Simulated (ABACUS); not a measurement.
The system is AsP.

```
As P
1.0
     1.84263    1.06384    3.32627
    -1.84263    1.06384    3.32627
     0.00000   -2.12769    3.32627
As P
1 1
Direct
  0.77926 0.77912 0.76788
  0.22736 0.22317 0.23744
```

The cell comes from a database or a generator and needn't be the stable form of this composition.

The cell isn't the ideal one: atoms moved at random, drawn with an rms of 0.05 Å.

Base run:

| Property | Result |
| --- | --- |
| Program | ABACUS 3.10.1 |
| Functional | PBE |
| Potentials or basis | PseudoDojo NC SR 0.4.1 PBE standard |
| Cutoff | 1361 eV |
| Density cutoff | 5442 eV |
| Basis | DZP LCAO (the cutoffs set its grid) |
| k mesh | 9 × 9 × 9 |
| Occupations | fermi-dirac, width 0.05 eV |
| Spin | no spin polarisation |

Its results: band gap on the k mesh none (metal or under the smearing width); pressure 1.2 GPa; largest force 0.415 eV/Å.

Problem. The run is repeated on the same cell with these changes: cutoff from 1361 eV to 1143 eV; density cutoff from 5442 eV to 4572 eV; basis from DZP LCAO (the cutoffs set its grid) to plane waves. What comes out?

Solution. Band gap on the k mesh none (metal or under the smearing width); pressure 0.0 GPa; largest force 0.247 eV/Å.

Caveats: the atomic orbitals were generated for these runs and aren't a published set (some runs); the basis of atomic orbitals isn't converged, which shifts pressures, moduli and gaps (some runs).

Cost: of two timed runs behind this (PBE single point; inputs of 2 atoms), the shorter took 4.7 s of wall time and the longer 65 s, on 4 MPI ranks of Intel Xeon 6975P-C (Granite Rapids) or Intel Xeon Platinum 8488C (Sapphire Rapids). Launch command: `OMP_NUM_THREADS=1 mpirun -np 4 abacus > log`. The hosts were shared, so the times are rough.
